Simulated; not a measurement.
**Na₃P: short molecular dynamics at 1800 K**

The calculation used an electronic-structure code, DFT PBE, scalar-relativistic, plane waves, PAW. Settings: plane waves to 420 eV, k-mesh 2×2×2 (shifted by 0.5, 0.5, 0.5 steps), Fermi–Dirac smearing 0.16 eV. The mesh is coarse. No spin polarisation.

16 atoms, starting at 1.06 times the perfect crystal's volume (space group P6_3/mmc, the cell as given, not relaxed at this level); constant energy, velocities drawn at 1800 K, fixed cell; 52 steps of 1.5 fs. The run is short and not equilibrated.

First frame:

```
Na P
1.0
    -2.53884   -4.39739    0.00000
    -7.61651    4.39739    0.00000
     0.00000    0.00000   -8.96953
Na P
12 4
Cartesian
  -5.0777 0.0000 -6.7272
  0.0000 0.0000 -6.7272
  -5.0777 0.0000 -2.2424
  0.0000 0.0000 -2.2424
  -5.0777 2.9316 -3.7403
  -2.5388 -1.4658 -3.7403
  -2.5388 1.4658 -8.2251
  -7.6165 1.4658 -8.2251
  -5.0777 2.9316 -0.7445
  -2.5388 -1.4658 -0.7445
  -2.5388 1.4658 -5.2292
  -7.6165 1.4658 -5.2292
  -5.0777 2.9316 -6.7272
  -2.5388 -1.4658 -6.7272
  -2.5388 1.4658 -2.2424
  -7.6165 1.4658 -2.2424
```

* Mean temperature over the second half: 721 K
* Mean pressure over the second half (kinetic part included): 0.6 GPa
* Mean potential energy above the perfect crystal (as given, at volume ratio 1; besides heat the difference comes from the volume, 6 % larger, and the crystal's own forces of up to 0.12 eV/Å; its own run had another smearing, without effect beside its gap): 138 meV/atom
* Drift of the conserved energy over the run: 0.047 meV/atom
* Mean-square drift of Na from first to last step (mean shift of all atoms removed): 0.23 Å²
* Mean-square drift of P from first to last step (mean shift of all atoms removed): 0.13 Å²

Along the run (potential energy from its first value; pressure with the kinetic part):

```
t (fs) T (K)  ΔE_pot (meV/atom) P (GPa)
   0.0   1800                0.0     -0.4
   3.0   1789                1.4     -0.4
   6.0   1746                6.5     -0.3
   9.0   1673               15.4     -0.2
  12.0   1570               27.9      0.0
  15.0   1439               43.7      0.1
  18.0   1287               62.1      0.3
  21.0   1122               82.2      0.5
  24.0    956              102.3      0.7
  27.0    801              121.2      0.9
  30.0    670              137.1      1.0
  33.0    570              149.1      1.1
  36.0    507              156.8      1.1
  39.0    478              160.2      1.1
  42.0    479              160.2      1.1
  45.0    502              157.3      1.0
  48.0    542              152.5      0.9
  51.0    591              146.5      0.9
  54.0    646              139.9      0.8
  57.0    702              133.1      0.7
  60.0    757              126.4      0.6
  63.0    808              120.2      0.5
  66.0    854              114.7      0.4
  69.0    893              109.9      0.3
  72.0    925              106.1      0.3
  75.0    950              103.1      0.2
  78.0    968              100.8      0.2
```

Wall times with 16 atoms in the input: PBE single point, 4.4 s; PBE dynamics run, 3 min. They ran on 4 threads (processor not recorded). Launch command: `dft run input.yaml --threads 4 --pin off --max-ram 5120MiB --backend cpu --events-out ev --progress --plain --runs-dir out`. Each time covers all that its run computed. The program was a development build.
